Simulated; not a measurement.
input.yaml

```yaml
crystal:
  lattice:
    - [0.0, 2.33139585, 2.33139585]
    - [2.33139585, 0.0, 2.33139585]
    - [2.33139585, 2.33139585, 0.0]
  atoms:
    - { symbol: Zn, position: [0.0, 0.0, 0.0] }
    - { symbol: O, position: [0.75, 0.75, 0.75] }
basis:
  ecutwfc: 420
kpoints:
  mp_grid: { grid: [10, 10, 10] }
hamiltonian:
  xc: pbe
scf:
  occupations: { method: gaussian, width: 0.02 }
output:
  forces: true
  stress: true
  eigenvalues: true
```

It can be run as
```bash
dft run input.yaml --threads 1 --pin off --backend cpu --events-out ev --progress --plain --runs-dir out  # memory cap (--max-ram) not shown
```

Computed with an electronic-structure code, DFT PBE, scalar-relativistic, plane waves, PAW.

From the run's log, abridged (iterations and final results):

```
SCF iter   1: F=—  HF=-3886.823372 eV  |F-HF|=—  |Δ(HF+E_count)|=         —  Δρ=7.02e-4  dr2=5.73e-5  ethr=1.77e-3  ⟨swp⟩=5.1  Hψ=3329  notcnv=0
SCF iter   2: F=—  HF=-3886.824328 eV  |F-HF|=—  |Δ(HF+E_count)|=   9.57e-4  Δρ=3.89e-4  dr2=1.30e-5  ethr=3.18e-7  ⟨swp⟩=3.1  Hψ=1673  notcnv=0
SCF iter   3: F=—  HF=-3886.824356 eV  |F-HF|=—  |Δ(HF+E_count)|=   2.77e-5  Δρ=2.16e-4  dr2=5.07e-6  ethr=7.22e-8  ⟨swp⟩=2.0  Hψ=985  notcnv=0
SCF iter   4: F=—  HF=-3886.824370 eV  |F-HF|=—  |Δ(HF+E_count)|=   1.37e-5  Δρ=9.97e-5  dr2=1.10e-6  ethr=2.82e-8  ⟨swp⟩=2.0  Hψ=984  notcnv=0
SCF iter   5: F=—  HF=-3886.824372 eV  |F-HF|=—  |Δ(HF+E_count)|=   2.47e-6  Δρ=3.81e-5  dr2=3.18e-7  ethr=6.13e-9  ⟨swp⟩=2.0  Hψ=932  notcnv=0
SCF iter   6: F=—  HF=-3886.824372 eV  |F-HF|=—  |Δ(HF+E_count)|=   1.93e-7  Δρ=2.61e-5  dr2=1.59e-7  ethr=5.56e-10  ⟨swp⟩=4.9  Hψ=2676  notcnv=0
SCF iter   7: F=-3886.824372 eV  HF=-3886.824372 eV  |F-HF|=2.36e-9  |Δ(HF+E_count)|=   2.79e-8  Δρ=7.96e-6  dr2=1.14e-8  ethr=5.56e-10  ⟨swp⟩=4.5  Hψ=2333  notcnv=0
SCF 1 converged in 7 iterations: F = -3886.824372 eV  dr2 = 1.14e-8
SCF converged after 7 iterations
Free energy (F): -3886.824372 eV
Harris-Foulkes:  -3886.824372 eV  (|F-HF|=2.36e-9)
Internal energy: -3886.824372 eV  (E = F + TS)
E sigma→0 (E₀):  -3886.824372 eV
Fermi energy:    6.611918 eV
--- Per-component energies (eV) ---
  E_band       = 19.555878
  E_kinetic    = 304.218395
  E_local      = -2044.398008  (includes V_loc(G=0)·N_el)
  E_nonlocal   = 667.439411
  E_hartree    = 838.155267
  E_xc         = -209.361356
  E_vxc        = -144.083169  (∫ρ·V_xc dr)
  E_paw        = -1990.260756  (= ΣΔE_a)
  E_vpaw       = -439.932975  (= ΣTr[D̂ρ^β])
  E_aug_tail   = 0.002080  (compensation charges beyond the density's cutoff)
  E_ewald      = -1452.619405
  E_smearing   =  0.000000  (= −TS)
--- Forces (eV/Å), atoms counted from 1 ---
  atom   1  Zn     0.00000000     0.00000000     0.00000000
  atom   2  O      0.00000000     0.00000000     0.00000000
--- Stress (GPa, compression-positive) ---
       -3.488080       0.000000       0.000000
        0.000000      -3.488080       0.000000
        0.000000       0.000000      -3.488080
  P = ⅓ Tr σ = -3.4881 GPa (-34.881 kbar)
--- Band table (eV; the first three rows and the last of 47) ---
  k-point 0: bands = ["-11.2738", "0.8349", "0.8349", "0.8349", "1.9383", "1.9383", "6.3112", "6.3112", "6.3112", "6.9119", "19.3925", "19.3925", "19.3925"]
  k-point 1: bands = ["-11.2189", "0.7962", "0.8627", "0.8627", "1.9342", "1.9342", "5.5526", "6.2436", "6.2436", "7.7361", "18.5746", "19.4695", "19.4695"]
  k-point 2: bands = ["-11.0721", "0.7326", "0.9315", "0.9315", "1.9321", "1.9321", "4.5647", "6.0658", "6.0658", "8.8820", "17.0374", "19.5605", "19.5605"]
  k-point 46: bands = ["-10.4803", "0.8412", "1.5149", "1.5512", "1.9555", "2.3108", "2.8141", "3.7049", "4.3229", "13.2167", "14.7274", "17.2142", "17.5107"]
```

Self-consistency was reached.

Run time: the PBE single point behind this (2 atoms in its input) needed 2 s on one thread (processor not recorded). The program was a development build.
